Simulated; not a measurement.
# MoIr3: where the electrons are

For MoIr3 at its listed geometry, this session asks how the density differs from that of free atoms, which states sit where, how the density follows a moved atom and how the functional moves the density.

Computed with an electronic-structure code (DFT PBE, scalar-relativistic, plane waves, PAW, unless a step's input says otherwise).

## Step 1: The starting structure

It takes space group P6_3/mmc (No. 194, hexagonal). The conventional cell has a = 5.487 Å, b = 5.487 Å, c = 4.385 Å, α = 90.00°, β = 90.00°, γ = 120.00°. Mo (site symmetry -6m2) has 12 Ir at 2.70 to 2.74 Å as nearest neighbours. Ir (site symmetry mm2) is surrounded by 4 Mo at 2.70 to 2.74 Å and 8 Ir at 2.71 to 2.75 Å.

As a file:

```
CELL_PARAMETERS angstrom
5.48700 0.00000 0.00000
-2.74350 4.75188 0.00000
0.00000 0.00000 4.38500
ATOMIC_POSITIONS crystal
Mo 0.33333 0.66667 0.25000
Mo 0.66667 0.33333 0.75000
Ir 0.83300 0.66600 0.25000
Ir 0.16700 0.83300 0.75000
Ir 0.33400 0.16700 0.25000
Ir 0.16700 0.33400 0.75000
Ir 0.83300 0.16700 0.25000
Ir 0.66600 0.83300 0.75000
```

The structure comes from the Crystallography Open Database.

## Step 2: Ground state at the listed geometry

input.yaml reads:

```yaml
crystal:
  lattice:
    - [5.487, 0.0, 0.0]
    - [-2.7435, 4.7518813906, 0.0]
    - [0.0, 0.0, 4.385]
  atoms:
    - { symbol: Mo, position: [0.3333333333, 0.6666666667, 0.25] }
    - { symbol: Mo, position: [0.6666666667, 0.3333333333, 0.75] }
    - { symbol: Ir, position: [0.833, 0.666, 0.25] }
    - { symbol: Ir, position: [0.167, 0.833, 0.75] }
    - { symbol: Ir, position: [0.334, 0.167, 0.25] }
    - { symbol: Ir, position: [0.167, 0.334, 0.75] }
    - { symbol: Ir, position: [0.833, 0.167, 0.25] }
    - { symbol: Ir, position: [0.666, 0.833, 0.75] }
basis:
  ecutwfc: 500
  fft_grid_basis: typed
kpoints:
  mp_grid: { grid: [9, 9, 8] }
hamiltonian:
  xc: pbe
scf:
  occupations: { method: gaussian, width: 0.05 }
output:
  forces: true
  stress: true
  eigenvalues: true
  bader: true
  write_density: true
  volumetric_format: npy
  elf: true
```

Run with:

```bash
dft run input.yaml --threads 2 --pin off --max-ram 4096MiB --backend cpu --events-out ev --progress --plain --runs-dir out
```

Output (excerpt; [...] marks lines left out):

```text
Warning: RAYON_NUM_THREADS=2 ignored (pool sized by the plan → 2); use --threads N
[...]
Pseudopotentials: kind: paw
Pseudopotential: Mo, paw, valence charge 14, recommended cutoff 420 eV (normal), Mo.paw
Pseudopotential: Ir, paw, valence charge 17, recommended cutoff 420 eV (normal), Ir.paw
Functional definition: PBE
[...]
Crystal: 8 atoms, lattice volume = 114.333 Å³
Basis set: ecut = 500 eV, 2877 PW (Γ), exchange–correlation on 90×90×64 points (8 copies of the dense FFT grid, shifted against one another)
Bands: 78, of which v1, the nominal top of the filled ones, is band 65 counted from 1 (64 counted from 0)
Symmetry: 24 space group operations
Space group: P63/mmc (ITA 194), of the structure as read, at distance tolerance 4.9e-5 Å
k-points: 60 of 648
[...]
SCF iter   1: F=—  HF=-81526.563020 eV  |F-HF|=—  |Δ(HF+E_count)|=         —  Δρ=8.12e-3  dr2=2.51e-2  ethr=1.77e-3  ⟨swp⟩=5.9  Hψ=15203  notcnv=0  defer=32
[...]
SCF iter   6: F=-81526.579212 eV  HF=-81526.579212 eV  |F-HF|=1.59e-8  |Δ(HF+E_count)|=   6.45e-8  Δρ=4.22e-6  dr2=2.52e-8  ethr=7.69e-11  ⟨swp⟩=7.8  Hψ=17099  notcnv=0
[...]
SCF converged after 6 iterations
Free energy (F): -81526.579212 eV
[...]
E sigma→0 (E₀):  -81526.577028 eV
Entropy (-TS):   -0.004368 eV (-0.546 meV/atom)
Fermi energy:    25.127190 eV
[...]
--- Forces (eV/Å), atoms counted from 1 ---
  atom   1  Mo     0.00000000     0.00000000    -0.00000000
  atom   2  Mo    -0.00000000    -0.00000000     0.00000000
  atom   3  Ir    -0.00000000     0.16923609     0.00000000
  atom   4  Ir    -0.14656275     0.08461805    -0.00000000
  atom   5  Ir    -0.14656275    -0.08461805     0.00000000
  atom   6  Ir    -0.00000000    -0.16923609    -0.00000000
  atom   7  Ir     0.14656275    -0.08461805     0.00000000
  atom   8  Ir     0.14656275     0.08461805     0.00000000
[...]
--- Stress (GPa, compression-positive) ---
        8.974327       0.000000       0.000000
        0.000000       8.974327       0.000000
        0.000000       0.000000       7.881247
  P = ⅓ Tr σ = 8.6100 GPa (86.100 kbar)
--- Band table (eV; the first three rows and the last of 60) ---
[...]
--- Bader charges: 8 sites ---
  site symbol  charge [e]  shift [e]
     0     Mo      1.1198     0.0010
     1     Mo      1.1198     0.0010
     2     Ir     -0.3733     0.0003
     3     Ir     -0.3733     0.0003
     4     Ir     -0.3733     0.0003
     5     Ir     -0.3733     0.0003
     6     Ir     -0.3733     0.0003
     7     Ir     -0.3733     0.0003
  estimated error of the sums over rays = 2.6e-4 e
```

Wall time 47 s (2 threads of Arm Neoverse V2, shared host); peak memory 0.75 GiB.

## Step 3: Density, ELF and deformation density

Density in a lattice plane of the grid's cell (edges 5.49 and 5.49 Å, at 0.250 of the third edge), which holds Mo and Ir.

Ten even steps from '0' (0.31 e/Å³) to '9' (9.02 e/Å³):
```
000000000000000000000000
000000000000000000000000
000000000010000000000111
100000012332100000012443
100000135653100000257874
100001467763100002589984
000003677652000014899963
000014666520000025899631
000013443100000013554200
000001110000000001110000
000000000000000000000000
000000000000000000000000
000000000111000000000111
100000013443100000012443
100000257874100000257874
100002589984100002589984
000014799962000014899962
000015899631000025898630
000013554200000014554200
000001111000000011110000
```
Columns run along the first of these edges and rows up along the second, over one cell in 24 and 20 even steps from the bottom left corner. Atoms in the plane (fractional): Mo at (0.33, 0.67), Ir at (0.83, 0.67), Ir at (0.33, 0.17), Ir at (0.83, 0.17).

ELF in the same plane.

Values, 12 rows by 12 columns:
```
0.31 0.36 0.28 0.30 0.32 0.24 0.23 0.33 0.30 0.29 0.36 0.31
0.34 0.28 0.31 0.20 0.36 0.56 0.36 0.20 0.31 0.28 0.34 0.47
0.48 0.30 0.20 0.51 0.71 0.72 0.52 0.21 0.30 0.48 0.64 0.66
0.42 0.32 0.36 0.71 0.23 0.71 0.36 0.32 0.42 0.66 0.28 0.66
0.34 0.24 0.56 0.72 0.71 0.54 0.23 0.34 0.50 0.66 0.65 0.50
0.37 0.23 0.36 0.52 0.36 0.23 0.37 0.32 0.34 0.46 0.34 0.32
0.34 0.33 0.20 0.21 0.32 0.34 0.32 0.35 0.26 0.27 0.35 0.32
0.42 0.30 0.31 0.30 0.42 0.50 0.34 0.26 0.30 0.26 0.34 0.50
0.48 0.29 0.28 0.48 0.66 0.66 0.46 0.27 0.26 0.46 0.65 0.67
0.34 0.36 0.34 0.64 0.28 0.65 0.34 0.35 0.34 0.65 0.28 0.64
0.31 0.31 0.47 0.66 0.66 0.50 0.32 0.32 0.50 0.67 0.64 0.48
0.35 0.31 0.34 0.48 0.42 0.34 0.37 0.34 0.42 0.48 0.34 0.31
```
Columns run along the first of these edges and rows up along the second, over one cell in 12 and 12 even steps from the bottom left corner. Atoms in the plane (fractional): Mo at (0.33, 0.67), Ir at (0.83, 0.67), Ir at (0.33, 0.17), Ir at (0.83, 0.17).

Both are smooth fields of the valence electrons: close to the nuclei they are not physical.

The reference for the deformation density is the superposition of neutral spherical atoms (taken from a run stopped after its first cycle, not shown).

Deformation density: the crystal less neutral atoms. These are valence pseudo-densities (PAW): inside the atomic spheres they are not the true ones.

Deformation density in a lattice plane of the grid's cell (edges 5.49 and 5.49 Å, at 0.250 of the third edge), which holds Mo and Ir.

Values in 10⁻³ e/Å³, 12 rows by 12 columns:
```
  19.34   41.33   20.06   31.58   48.46   15.07   15.69   49.27   34.07   20.17   39.92   18.74
 -48.22   20.06   41.02    8.34  -80.93 -116.76  -80.93    8.34   41.02   20.06  -48.22  -79.90
 -57.39   31.58    8.34 -140.23  -42.20  -46.14 -154.66    7.46   34.07  -52.41  -81.83  -75.45
  38.33   48.46  -80.93  -42.20 -129.64  -42.20  -80.93   48.46   38.33   62.07 -191.53   62.07
  43.93   15.07 -116.76  -46.14  -42.20 -101.52   15.69   41.50  -35.85  -58.46  -66.07  -29.21
  50.08   15.69  -80.93 -154.66  -80.93   15.69   50.08   29.48  -54.50 -107.12  -54.50   29.48
  43.93   49.27    8.34    7.46   48.46   41.50   29.48   40.86    8.26    7.37   39.18   29.91
  38.33   34.07   41.02   34.07   38.33  -35.85  -54.50    8.26   29.80    8.26  -54.50  -35.85
 -57.39   20.17   20.06  -52.41   62.07  -58.46 -107.12    7.37    8.26  -97.53  -66.07   47.30
 -48.22   39.92  -48.22  -81.83 -191.53  -66.07  -54.50   39.18  -54.50  -66.07 -191.53  -81.83
  19.34   18.74  -79.90  -75.45   62.07  -29.21   29.48   29.91  -35.85   47.30  -81.83  -73.33
  37.78   19.34  -48.22  -57.39   38.33   43.93   50.08   43.93   38.33  -57.39  -48.22   19.34
```
Columns run along the first of these edges and rows up along the second, over one cell in 12 and 12 even steps from the bottom left corner. Atoms in the plane (fractional): Mo at (0.33, 0.67), Ir at (0.83, 0.67), Ir at (0.33, 0.17), Ir at (0.83, 0.17).

**Where does charge go when the atoms form this crystal?**

Ir–Mo (2.70 Å): Δρ is +0.08 e/Å³ at the midpoint, with a peak of 0.08 e/Å³ 1.2 Å from Ir: covalent bond charge.
Ir–Ir (2.71 Å): Δρ is +0.05 e/Å³ at the midpoint.
Ir–Mo (2.74 Å): Δρ is +0.05 e/Å³ at the midpoint.
Outside the cores the largest gain is 0.08 e/Å³, 1.1 Å from an Ir nucleus, and the largest loss 0.11 e/Å³, at the edge of the Mo core regions.
The rearranged charge, half the integral of |Δρ|, is about 0.27 e an atom.
Bader charges: Mo +1.12 and Ir −0.37 e.

## Step 4: Energy-resolved densities and projections

The windows are set from the levels of the base run, in eV from its Fermi level.

Changes to input.yaml since step 2:

```diff
@@ -23,9 +23,26 @@
   occupations: { method: gaussian, width: 0.05 }
+  n_extra_bands: 8
 output:
   forces: true
-  stress: true
+  stress: false
   eigenvalues: true
-  bader: true
-  write_density: true
+  bader: false
+  write_density: false
   volumetric_format: npy
-  elf: true
+  band_densities:
+    - { e_range: [-0.25, 0.25] }
+    - { e_range: [-1.2, 0.0] }
+    - { e_range: [0.0, 1.2] }
+    - { e_range: [-10.47, -6.97] }
+    - { e_range: [-6.97, -3.48] }
+  dos:
+    e_range: [-30, 8]
+    de: 0.02
+    method: { smearing: { sigma: 0.03, scheme: gaussian } }
+    projected: { site_lists: { Ir: [Ir], Mo: [Mo] } }
+checkpoint:
+  read: start.run
+  write: ck
+  compress: false
+  write_wavefunctions: false
+  write_every: 100000
```

Run with:

```bash
dft run input.yaml --threads 2 --pin off --max-ram 4096MiB --backend cpu --events-out ev --progress --plain --runs-dir out
```

Output (excerpt; [...] marks lines left out):

```text
Warning: RAYON_NUM_THREADS=2 ignored (pool sized by the plan → 2); use --threads N
scf.n_extra_bands = 8 over 65 filled bands (N_el = 130.0): the run solves 73 bands
[...]
Pseudopotentials: kind: paw
Pseudopotential: Mo, paw, valence charge 14, recommended cutoff 420 eV (normal), Mo.paw
Pseudopotential: Ir, paw, valence charge 17, recommended cutoff 420 eV (normal), Ir.paw
Functional definition: PBE
[...]
Crystal: 8 atoms, lattice volume = 114.333 Å³
Basis set: ecut = 500 eV, 2877 PW (Γ), exchange–correlation on 90×90×64 points (8 copies of the dense FFT grid, shifted against one another)
Bands: 73, of which v1, the nominal top of the filled ones, is band 65 counted from 1 (64 counted from 0)
Symmetry: 24 space group operations
Space group: P63/mmc (ITA 194), of the structure as read, at distance tolerance 4.9e-5 Å
k-points: 60 of 648
[...]
  atom   1  Mo     0.00000000     0.00000000    -0.00000000
  atom   2  Mo    -0.00000000    -0.00000000     0.00000000
  atom   3  Ir    -0.00000000     0.16924541     0.00000000
  atom   4  Ir    -0.14657083     0.08462271    -0.00000000
  atom   5  Ir    -0.14657083    -0.08462271     0.00000000
  atom   6  Ir    -0.00000000    -0.16924541    -0.00000000
  atom   7  Ir     0.14657083    -0.08462271     0.00000000
  atom   8  Ir     0.14657083     0.08462271     0.00000000
[...]
--- Band table (eV; the first three rows and the last of 60) ---
[...]
--- Band densities, each state counted as filled ---
  window                                       electrons  max residual (eV)  cut levels
  e_range: [-0.25, 0.25]                        2.484568             3.1e-4           0
  e_range: [-1.2, 0]                            4.910494             2.3e-6           0
  e_range: [0, 1.2]                             9.978395             2.4e-6           0
  e_range: [-10.47, -6.97]                      6.441358             7.1e-7           0
  e_range: [-6.97, -3.48]                      31.901235             2.1e-6           0
```

Wall time 22 s (2 threads of Arm Neoverse V2, shared host); peak memory 0.81 GiB.

```
window (eV from the Fermi level)                                  what it holds  electrons a cell                        main Löwdin character
                −10.5 to −7.0 eV   the lower third of the occupied valence band              6.44  Ir 5d (40 %), Ir 6s (40 %) and Mo 4d (10 %)
                 −7.0 to −3.5 eV  the middle third of the occupied valence band             31.90                Ir 5d (80 %) and Mo 4d (15 %)
                  −1.2 to 0.0 eV   the filled states just under the Fermi level              4.91                Ir 5d (75 %) and Mo 4d (20 %)
               −0.25 to +0.25 eV                  the states at the Fermi level              2.48                Ir 5d (65 %) and Mo 4d (30 %)
                  0.0 to +1.2 eV     the empty states just over the Fermi level              9.98                Ir 5d (60 %) and Mo 4d (35 %)
```

Density of the states at the Fermi level, scaled to one electron a cell, in a lattice plane of the grid's cell (edges 5.49 and 5.49 Å, at 0.250 of the third edge), which holds Mo and Ir.

Ten even steps from ' ' (0.81 × 10⁻³ per Å³) to '@' (47.78 × 10⁻³ per Å³):
```
      ........                    ........      
....            ..............            ......
--..        ....--======--::..        ..::------
==::      ..::==##%%%%##++::..      ..==##%%%%##
--..    ..--++##%%%%%%%%++::..    ..--##@@%%@@##
..    ..::++%%######%%%%++::..    ..==**####**--
    ..::==##%%######%%**--..    ..::++####**==..
    ..::++%%%%####%%##--....  ..::**@@@@@@%%==..
    ..--++##%%%%##**--..      ..==%%@@@@%%++::  
    ..::==++++++==::..        ..--++++++--..    
    ....::::::::....            ........        
                                                
                  ..::--::..          ..::--::..
....        ......--**##==::        ..==####==..
--..      ::--====##@@@@++::      ::++@@@@##====
==::....::++%%####%%@@@@==..    ::++@@@@####%%%%
--..  ..==%%%%####%%@@**::    ..--%%@@######@@**
..    ::++%%%%##++++++::      ..==++++**%%%%**--
      ::++%%%%++::::..        ..::::==##%%++::..
      ::--==--..                  ..--==--::    
```
Columns run along the first of these edges and rows up along the second, over one cell in 24 and 20 even steps from the bottom left corner. Atoms in the plane (fractional): Mo at (0.33, 0.67), Ir at (0.83, 0.67), Ir at (0.33, 0.17), Ir at (0.83, 0.17).

Löwdin projections on the PAW files' atomic orbitals give Ir 5d (65 %) and Mo 4d (30 %). In space (atomic cells sized by Bader volumes) the density divides as Ir about 75 % and Mo about 25 %. 

## Step 5: Moving Ir4 by 0.15 Å

The shift is (-0.092, -0.049, 0.108) Å; all periodic copies of the atom move with it.

Changes to input.yaml since step 2:

```diff
@@ -9,3 +9,3 @@
     - { symbol: Ir, position: [0.833, 0.666, 0.25] }
-    - { symbol: Ir, position: [0.167, 0.833, 0.75] }
+    - { symbol: Ir, position: [0.1450882677, 0.8227094419, 0.7746096593] }
     - { symbol: Ir, position: [0.334, 0.167, 0.25] }
@@ -30,2 +30 @@
   volumetric_format: npy
-  elf: true
```

Run with:

```bash
dft run input.yaml --threads 2 --pin off --max-ram 4096MiB --backend cpu --events-out ev --progress --plain --runs-dir out
```

Output (excerpt; [...] marks lines left out):

```text
Warning: RAYON_NUM_THREADS=2 ignored (pool sized by the plan → 2); use --threads N
[...]
Pseudopotentials: kind: paw
Pseudopotential: Mo, paw, valence charge 14, recommended cutoff 420 eV (normal), Mo.paw
Pseudopotential: Ir, paw, valence charge 17, recommended cutoff 420 eV (normal), Ir.paw
Functional definition: PBE
[...]
Crystal: 8 atoms, lattice volume = 114.333 Å³
Basis set: ecut = 500 eV, 2877 PW (Γ), exchange–correlation on 90×90×64 points (8 copies of the dense FFT grid, shifted against one another)
Bands: 78, of which v1, the nominal top of the filled ones, is band 65 counted from 1 (64 counted from 0)
Symmetry: 1 space group operations
Space group: P1 (ITA 1), of the structure as read, at distance tolerance 4.9e-5 Å
k-points: 325 of 648 (time reversal used)
[...]
  atom   2  Mo    -0.24014923    -0.34173954     0.07156297
  atom   3  Ir    -0.58976284    -0.08616989     0.84058008
  atom   4  Ir     1.54000529     0.88853518    -1.95367151
  atom   5  Ir    -0.14129600    -0.24614783     0.43438763
  atom   6  Ir    -0.06894966    -0.08923888     0.08546844
  atom   7  Ir     0.07087084    -0.13312942     0.09997682
  atom   8  Ir    -0.41804910     0.01674745     0.12801641
[...]
--- Stress (GPa, compression-positive) ---
       10.052716       0.640958      -0.629327
        0.640958       9.202433      -0.398888
       -0.629327      -0.398888       9.824447
  P = ⅓ Tr σ = 9.6932 GPa (96.932 kbar)
--- Band table (eV; the first three rows and the last of 325) ---
[...]
--- Bader charges: 8 sites ---
  site symbol  charge [e]  shift [e]
     0     Mo      1.1179     0.0009
     1     Mo      1.1158     0.0010
     2     Ir     -0.3594     0.0003
     3     Ir     -0.3569     0.0003
     4     Ir     -0.3878     0.0003
     5     Ir     -0.3733     0.0003
     6     Ir     -0.3752     0.0003
     7     Ir     -0.3811     0.0003
  estimated error of the sums over rays = 3.8e-4 e
```

Run time: 2.7 min. Hardware: 2 threads of Arm Neoverse V2, shared host; peak memory 2.3 GiB.

Change of the density less the rigid motion of the neutral atom's own density.

About 0.20 e is rearranged in the cell. The largest gain outside the cores, 0.04 e/Å³, lies at the edge of the Ir core regions, and the largest loss, 0.04 e/Å³, at the edge of the Ir core regions.

The force on it changes by 2.70 eV/Å along the move, against it: a stiffness of about 18 eV/Å² for this sublattice shift.

## Step 6: The same cell with r2SCAN

Changes to input.yaml since step 2:

```diff
@@ -20,3 +20,3 @@
 hamiltonian:
-  xc: pbe
+  xc: r2scan
 scf:
@@ -30,2 +30 @@
   volumetric_format: npy
-  elf: true
```

Run with:

```bash
dft run input.yaml --threads 2 --pin off --max-ram 4096MiB --backend cpu --events-out ev --progress --plain --runs-dir out
```

Output (excerpt; [...] marks lines left out):

```text
Warning: RAYON_NUM_THREADS=2 ignored (pool sized by the plan → 2); use --threads N
[...]
Pseudopotentials: kind: paw
Pseudopotential: Mo, paw, valence charge 14, recommended cutoff 500 eV (meta_gga), Mo.paw
Pseudopotential: Ir, paw, valence charge 17, recommended cutoff 500 eV (meta_gga), Ir.paw
Functional definition: r2SCAN
[...]
Crystal: 8 atoms, lattice volume = 114.333 Å³
Basis set: ecut = 500 eV, 2877 PW (Γ), exchange–correlation on 180×180×128 points (64 copies of the dense FFT grid, shifted against one another)
Bands: 78, of which v1, the nominal top of the filled ones, is band 65 counted from 1 (64 counted from 0)
Symmetry: 24 space group operations
Space group: P63/mmc (ITA 194), of the structure as read, at distance tolerance 4.9e-5 Å
k-points: 60 of 648
[...]
  atom   2  Mo     0.00000000    -0.00000000    -0.00000000
  atom   3  Ir     0.00000000     0.20421731     0.00000000
  atom   4  Ir    -0.17685738     0.10210866    -0.00000000
  atom   5  Ir    -0.17685738    -0.10210866     0.00000000
  atom   6  Ir     0.00000000    -0.20421731    -0.00000000
  atom   7  Ir     0.17685738    -0.10210866     0.00000000
  atom   8  Ir     0.17685738     0.10210866     0.00000000
[...]
--- Stress (GPa, compression-positive) ---
        2.654218       0.000000       0.000000
        0.000000       2.654218       0.000000
        0.000000       0.000000       1.326469
  P = ⅓ Tr σ = 2.2116 GPa (22.116 kbar)
--- Band table (eV; the first three rows and the last of 60) ---
[...]
--- Bader charges: 8 sites ---
  site symbol  charge [e]  shift [e]
     0     Mo      1.2058     0.0010
     1     Mo      1.2058     0.0010
     2     Ir     -0.4019     0.0003
     3     Ir     -0.4020     0.0003
     4     Ir     -0.4019     0.0003
     5     Ir     -0.4019     0.0003
     6     Ir     -0.4019     0.0003
     7     Ir     -0.4019     0.0003
  estimated error of the sums over rays = 3.2e-4 e
```

It took 56 s on 2 threads of Arm Neoverse V2, shared host; peak memory 0.95 GiB.

Density with r2SCAN less that of the base run, valid outside the PAW spheres.

The difference in a lattice plane of the grid's cell (edges 5.49 and 5.49 Å, at 0.250 of the third edge), which holds Mo and Ir.

Ten even steps from '0' (-99.67 × 10⁻³ e/Å³) to '9' (27.75 × 10⁻³ e/Å³):
```
777777777777777777777777
777777777777777777777777
777777777777777777777777
777777777887777777778888
877777777677777777887788
877777751267777788973379
877778620477777789842599
777788656787777889767998
777777777777777788888887
777777777777777777777777
777777777777777777777777
777777777777777777777777
877777778887777777777788
877777789998777777778899
877777899888777777887799
777778863378777777863378
777778732588777778742588
777788767987777789866887
777788899987777889988877
777777888877777888877777
```
Columns run along the first of these edges and rows up along the second, over one cell in 24 and 20 even steps from the bottom left corner. Atoms in the plane (fractional): Mo at (0.33, 0.67), Ir at (0.83, 0.67), Ir at (0.33, 0.17), Ir at (0.83, 0.17).

**How does the change of level move the electrons?**

r2SCAN has more density at the edge of the Ir core regions (up to 0.01 e/Å³) and less 1.2 Å from a Mo nucleus (by 0.007 e/Å³).
Bader charges are Mo +1.12 and Ir −0.37 e with PBE and Mo +1.21 and Ir −0.40 e with r2SCAN.

## Step 7: Outcome

```
                          quantity                                         value
                   gap on the mesh                                  none (metal)
                          pressure                                       8.6 GPa
                     Bader charges                          Mo +1.12, Ir -0.37 e
     the states at the Fermi level                 Ir 5d (65 %) and Mo 4d (30 %)
stiffness against the shift of Ir4                                    18.0 eV/Å²
                       with r2SCAN  gap none (metal), 2.2 GPa, 56 s against 47 s
```

**Reading.** r2SCAN has more density at the edge of the Ir core regions (up to 0.01 e/Å³) and less 1.2 Å from a Mo nucleus (by 0.007 e/Å³). Spin-orbit coupling is left out for Ir.
